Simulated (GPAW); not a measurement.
Runs of GPAW 26.7.0 on TaS2. It takes space group P-3m1 (No. 164, trigonal). Conventional cell: a = 3.350 Å, b = 3.350 Å, c = 5.860 Å, α = 90.00°, β = 90.00°, γ = 120.00°. Ta (site symmetry -3m) is surrounded by 6 S at 2.43 Å. S (site symmetry 3m) has 3 Ta at 2.43 Å as nearest neighbours. 

```tsv
task	level	potentials or basis	spin	U	cell	k mesh	cutoff (eV)	smearing	maxiter	kernel	response ecut	response k mesh	response bands	grid spacing	other keys	mesh quality	gap on the mesh (eV)	pressure (GPa)	largest force (eV/Å)
single point	PBEsol+U	PAW data sets generated in the run's folder for this functional, pw	off	Ta d U = 7 eV	as given	7 × 7 × 4	450	fermi-dirac 0.01 eV	150	-	-	-	-	-	-	not flagged	none	12.0	1.56
single point	PBEsol+U	PAW data sets generated in the run's folder for this functional, pw	off	Ta d U = 7 eV	as given	7 × 7 × 4	450	fermi-dirac 0.05 eV	80	-	-	-	-	-	-	not flagged	none	(a)	1.37
eps q	PBEsol+U	PAW data sets generated in the run's folder for this functional, pw	off	Ta d U = 7 eV	as given	7 × 7 × 4	450	fermi-dirac 0.05 eV	150	ALDA	60 eV	14 × 14 × 7	43	-	-	not flagged	none	-	-
relaxation of cell and atoms	RPBE+D3(BJ)+ATM+U	the program's PAW data sets (release 1.2.1) made for this functional, other valence, pw	off	Ta d U = 2 eV	relaxed	7 × 7 × 4	600	fermi-dirac 0.05 eV	80	-	-	-	-	-	several, not listed	not flagged	none	-0.1	0.01
energy-loss spectrum	PBEsol+U	PAW data sets generated in the run's folder for this functional, pw	off	Ta d U = 7 eV	as given	7 × 7 × 4	450	fermi-dirac 0.05 eV	150	RPA	70 eV	14 × 14 × 7	73	-	-	not flagged	none	-	-
eps q	PBEsol+U	PAW data sets generated in the run's folder for this functional, pw	off	Ta d U = 7 eV	as given	7 × 7 × 4	450	fermi-dirac 0.05 eV	150	RPA	80 eV	14 × 14 × 7	43	-	-	not flagged	none	-	-
density of states	optB88-vdW	GPAW PAW data sets (gpaw-data 1.2.1), pw	collinear, ferromagnetic start	-	volume scaled by 1.25	6 × 6 × 3	600	fermi-dirac 0.05 eV	150	-	-	-	-	-	-	not flagged	none	-	1.56
```

Task: Estimate the missing entries.

Result: (a) 12.1.

Caveats: U without spin polarisation on a metal has little footing (some runs); this functional lacks dispersion, which binds the layers, so the pressure and a relaxed spacing across them are unreliable (some runs); response on these states lacks terms of the Hamiltonian (some runs); the cutoff is short for stress and forces, so pressures can be off by a GPa or more (some runs); the real-space grid changes only in steps as the cell moves (some runs).

A k mesh can miss the band edges, and the runs leave out spin-orbit coupling on Ta.

A gap of «none» marks a metal or a gap under the smearing width.

The runs don't all hold the same shells in valence.

Runs at the PBE level aren't shown here.

Timing: 7 timed runs behind this (inputs of 3 atoms) took 34 s to 19 min of wall time each (median 2.5 min), on one thread of Arm Neoverse V1 or Arm Neoverse V2. The hosts were shared, so the times are rough.
